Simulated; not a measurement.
A 7-atom cell of Al₂CdS₄ (I-4) from a materials database at its r2SCAN geometry, run in a PAW code at 3 levels of theory. No spin polarisation and no zero-point or thermal motion.

The r2SCAN input:
```yaml
crystal:
  lattice:
    - [-2.7979207029, 2.7979207029, 5.0847005241]
    - [2.7979207029, -2.7979207029, 5.0847005241]
    - [2.7979207029, 2.7979207029, -5.0847005241]
  atoms:
    - { symbol: Al, position: [0.75, 0.25, 0.5] }
    - { symbol: Al, position: [0.5, 0.5, 0.0] }
    - { symbol: Cd, position: [0.0, 0.0, 0.0] }
    - { symbol: S, position: [0.6022028408, 0.1458850196, 0.0158755699] }
    - { symbol: S, position: [0.1300094497, 0.586327271, 0.9841244301] }
    - { symbol: S, position: [0.8541149804, 0.8699905503, 0.4563178212] }
    - { symbol: S, position: [0.413672729, 0.3977971592, 0.5436821788] }
kpoints:
  mp_grid: { grid: [6, 6, 6] }
  band_path:
    path:
      - [0.0, 0.0, 0.0]
      - [0.0, 0.0, 0.5]
      - [0.25, 0.25, 0.25]
      - [0.0, 0.5, 0.0]
      - [0.5, 0.5, -0.5]
      - [0.3256972416, 0.6743027584, -0.3256972416]
      - [-0.3256972416, 0.3256972416, 0.3256972416]
      - [-0.1513944831, 0.1513944831, 0.5]
      - [0.5, 0.5, -0.1513944831]
      - [0.223958, -0.223958, 0.333333]
    npoints: 1
hamiltonian:
  xc: r2scan
scf:
  occupations: { method: fixed }
  n_extra_bands: 5
output:
  forces: true
  stress: true
  eigenvalues: true
```

Main results, then, where recorded, the levels near the gap in eV from the Fermi energy (columns number the bands from 0), one row a point of the path (Γ, X, P, N, M, S, S₀, R, G, (0.224, -0.224, 1/3)):
```
Crystal: 7 atoms, lattice volume = 159.219 Å³
Symmetry: 4 space group operations
Space group: I-4 (ITA 82)
```
```
Basis set: ecut = 500 eV, 4043 PW (Γ)
Bands: 30, of which v1, the nominal top of the filled ones, is band 25 counted from 1 (24 counted from 0)
k-points: 36 of 216 (time reversal used)
Free energy (F): -12980.395455 eV
Fermi energy:    4.023453 eV
--- Forces (eV/Å), atoms counted from 1 ---
  atom   1  Al      0.00000      0.00000      0.00000
  atom   2  Al      0.00000      0.00000      0.00000
  atom   3  Cd      0.00000      0.00000      0.00000
  atom   4  S     -0.00010      0.00041    -0.00116
  atom   5  S       0.00010    -0.00041    -0.00116
  atom   6  S       0.00041      0.00010      0.00116
  atom   7  S     -0.00041    -0.00010      0.00116
--- Stress (GPa, compression-positive) ---
        0.004835      -0.000001       0.000000
        0.000001       0.004835       0.000000
        0.000000       0.000000      -0.010804
  P = ⅓ Tr σ = -0.0004 GPa (-0.004 kbar)
```
```tsv
band_22	band_23	band_24	band_25	band_26	band_27
-0.126	-0.126	-0.080	3.367	3.941	5.369
-0.302	-0.262	-0.006	4.011	5.290	5.512
-0.511	-0.312	-0.133	4.277	5.306	5.428
-0.823	-0.452	-0.102	5.077	5.692	5.836
-1.137	-0.392	-0.392	4.258	4.258	4.386
-0.880	-0.354	-0.036	4.683	5.064	5.262
-0.880	-0.354	-0.036	4.683	5.064	5.262
-0.375	-0.337	-0.123	4.289	5.386	5.802
-0.375	-0.337	-0.123	4.289	5.386	5.802
-0.903	-0.318	0.010	5.020	5.420	5.469
```

With r2SCAN the valence top lies at k = (0.224, -0.224, 1/3) and the conduction bottom at Γ, 3.36 eV higher; the smallest vertical gap, at Γ, is 3.45 eV.

Q: Another run on the same cell gave
```
Basis set: ecut = 500 eV, 4043 PW (Γ)
Bands: 30, of which v1, the nominal top of the filled ones, is band 25 counted from 1 (24 counted from 0)
k-points: 14 of 64 (time reversal used)
hybrid outer 1: dexx = +6.512e-4 eV, tail = 7.98e-7 eV
hybrid outer 2: dexx = +4.384e-9 eV, tail = 1.15e-8 eV, Δε = 3.46e-4 eV, ΔF = 5.57e-5 eV/Å
Free energy (F): -12979.872813 eV
Fermi energy:    3.621480 eV
--- Forces (eV/Å), atoms counted from 1 ---
  atom   1  Al      0.00000      0.00000      0.00000
  atom   2  Al      0.00000      0.00000      0.00000
  atom   3  Cd      0.00000      0.00000      0.00000
  atom   4  S       0.03078      0.02234      0.01729
  atom   5  S     -0.03078    -0.02234      0.01729
  atom   6  S       0.02234    -0.03078    -0.01729
  atom   7  S     -0.02234      0.03078    -0.01729
--- Stress (GPa, compression-positive) ---
       -0.337281       0.000001       0.000000
       -0.000001      -0.337281       0.000000
        0.000000       0.000000      -0.337489
  P = ⅓ Tr σ = -0.3374 GPa (-3.374 kbar)
```
```tsv
band_22	band_23	band_24	band_25	band_26	band_27
-0.106	-0.106	-0.059	4.013	4.560	6.039
-0.307	-0.253	0.000	4.693	5.960	6.204
-0.505	-0.317	-0.133	4.976	5.980	6.105
-0.830	-0.446	-0.099	5.780	6.386	6.517
-1.166	-0.395	-0.395	4.882	4.882	5.080
-0.903	-0.348	-0.025	5.331	5.736	5.965
-0.903	-0.348	-0.025	5.331	5.736	5.965
-0.379	-0.332	-0.117	4.972	6.058	6.503
-0.379	-0.332	-0.117	4.972	6.058	6.503
-0.923	-0.310	0.019	5.705	6.088	6.174
```
Which level of theory and mesh gave it?

A: It is r2SCANh, judged by the exchange loop and the size of the gap (a near hybrid could fit too), on 4×4×4; the blocks that differ from the first input, but for the band path:
```yaml
kpoints:
  mp_grid: { grid: [4, 4, 4] }
hamiltonian:
  xc: r2scanh
```
With r2SCANh the valence top lies at k = (0.224, -0.224, 1/3) and the conduction bottom at Γ, 3.99 eV higher; the smallest vertical gap, at Γ, is 4.07 eV. The mean stress, -0.3 GPa, is small, and the program warns that its thresholds are loose for a hybrid's stress.

DDH-PBE0. Against the first input these blocks differ (the band path and keys that only write files left aside):
```yaml
crystal:
  host: atoms
kpoints:
  mp_grid: { grid: [4, 4, 4] }
hamiltonian:
  xc:
    exchange: pbe
    correlation: pbe
    exx: { coeff: inverse_dielectric }
```

```
ε∞ on k-mesh 4×4×4 of a primitive cell: xx 5.0767, yy 5.0767, zz 4.9316; 3/Tr ε∞, of that cell with its empty space = 0.19887254879913935
Basis set: ecut = 420 eV, 3089 PW (Γ)
Bands: 30, of which v1, the nominal top of the filled ones, is band 25 counted from 1 (24 counted from 0)
k-points: 14 of 64 (time reversal used)
Exchange kernel: α = 0.1989, full range, Wigner–Seitz truncation, v(0) = 16269.7097 eV·Å³, q-mesh 4×4×4
hybrid outer 1: dexx = +1.236e-2 eV, tail = 1.52e-5 eV
hybrid outer 2: dexx = +2.220e-7 eV, tail = 1.01e-8 eV, Δε = 1.90e-3 eV, ΔF = 7.17e-4 eV/Å
Free energy (F): -12950.602893 eV
Fermi energy:    3.403011 eV
--- Forces (eV/Å), atoms counted from 1 ---
  atom   1  Al      0.00000      0.00000      0.00000
  atom   2  Al      0.00000      0.00000      0.00000
  atom   3  Cd      0.00000      0.00000      0.00000
  atom   4  S     -0.00542      0.01257    -0.00131
  atom   5  S       0.00542    -0.01257    -0.00131
  atom   6  S       0.01257      0.00542      0.00131
  atom   7  S     -0.01257    -0.00542      0.00131
--- Stress (GPa, compression-positive) ---
        0.297076      -0.000001       0.000000
        0.000001       0.297076       0.000000
        0.000000       0.000000       0.317488
  P = ⅓ Tr σ = 0.3039 GPa (3.039 kbar)
```
```tsv
band_22	band_23	band_24	band_25	band_26	band_27
-0.087	-0.087	-0.040	4.274	4.920	6.360
-0.312	-0.247	0.000	4.994	6.234	6.514
-0.504	-0.322	-0.141	5.307	6.249	6.383
-0.825	-0.442	-0.103	6.124	6.697	6.824
-1.175	-0.400	-0.400	5.219	5.219	5.438
-0.916	-0.342	-0.022	5.662	6.073	6.315
-0.916	-0.342	-0.022	5.662	6.073	6.315
-0.383	-0.333	-0.116	5.283	6.353	6.812
-0.383	-0.333	-0.116	5.283	6.353	6.812
-0.931	-0.302	0.021	6.043	6.404	6.521
```

With DDH-PBE0 the valence top lies at k = (0.224, -0.224, 1/3) and the conduction bottom at Γ, 4.25 eV higher; the smallest vertical gap, at Γ, is 4.31 eV. The mean stress, +0.3 GPa, is small, and the program warns that its thresholds are loose for a hybrid's stress.

Small level splittings and stresses of the hybrids carry the error of their coarser meshes.

Totals of different functionals can't be compared.

Spin-orbit coupling is left out.

The meshes of the hybrids are coarse, so their gaps aren't converged to the digits shown.

Time and hardware: 7 timed runs behind this (inputs of 7 atoms) took 20 s to 3.4 min of wall time each (median 64 s), on 2 threads of AMD EPYC 7R13 (Zen 3), plus one NVIDIA H100 GPU for 2 of the runs. Of these: PBE band structure, 20 s on 2 threads; r2SCAN single point, 24 s on 2 threads; PBE relaxation, 35 s on 2 threads; r2SCANh single point, 64 s on one NVIDIA H100 GPU, with 2 threads; r2SCAN relaxation, 82 s on 2 threads. Launch command of the longest: `dft run input.yaml --threads 2 --pin off --max-ram 29491MiB --backend cpu --events-out ev --progress --plain --runs-dir out`. The times give a sense of scale, and aren't a controlled comparison. The machines were shared, and the program was a development build.
